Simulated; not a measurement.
Runs of the program on Si. It takes space group I4_1/amd (No. 141, tetragonal). The conventional cell has a = 4.743 Å, b = 4.743 Å, c = 2.659 Å, α = 90.00°, β = 90.00°, γ = 90.00°. Around Si (site symmetry -4m2) lie 6 Si at 2.46 to 2.66 Å. This isn't the form of Si at room conditions, which is diamond.

| task | level | cell | k mesh | points for each segment of the path | mesh quality | gap on the mesh (eV) | pressure (GPa) | relaxed volume (Å³/atom) |
| --- | --- | --- | --- | --- | --- | --- | --- | --- |
| single point | PBEsol0 | as given | 6 × 6 × 6 | - | coarse | none | - | - |
| band structure | PBEsol | as given | 11 × 11 × 11 | 14 | not flagged | none | 0.7 | - |
| band structure | BLYP | as given | 11 × 11 × 11 | 14 | not flagged | none | (a) | - |
| relaxation of cell and atoms | HSE03 | relaxed | 6 × 6 × 6 | - | coarse | none | - | 15.02 |
| relaxation of cell and atoms | BLYP+D4 | relaxed | 11 × 11 × 11 | - | not flagged | none | 0.0 | 15.17 |

Alike in all rows: potentials or basis built-in PAW; no spin polarisation; cutoff (eV) 420; smearing fermi-dirac 0.05 eV.

Q: Fill in the values left out.

A: (a) 10.3.

Caveats: some runs use coarse meshes; the PAW data sets come from PBE, with cores solved anew for the run's functional, which leaves a small shift of forces and pressure; the potentials were made for another functional, which shifts forces and pressure (some runs); the plane-wave basis is chosen anew once the cell has moved, so the energies of steps on either side of that aren't comparable (some runs); pairwise dispersion overbinds metals, which lowers pressure and volume (some runs).

A k mesh can miss the band edges.

A gap of «none» marks a metal or a gap under the smearing width.

Not every run made on this cell is shown here.

Wall-clock times with 2 atoms in the input: BLYP band structure, 0.67 s on 2 threads; PBEsol band structure, 1.5 s on 2 threads; BLYP+D4 cell relaxation, 7.1 s on 2 threads; PBEsol0 single point, 30 s on one NVIDIA H100 GPU, with 2 threads; HSE03 cell relaxation, 68 s on one NVIDIA H100 GPU, with 2 threads. They ran on 2 threads of various AMD EPYC and Intel Xeon processors, plus one NVIDIA H100 GPU for 2 of the runs. The times give a sense of scale, and aren't a controlled comparison. The hosts were shared, and the program was a development build.
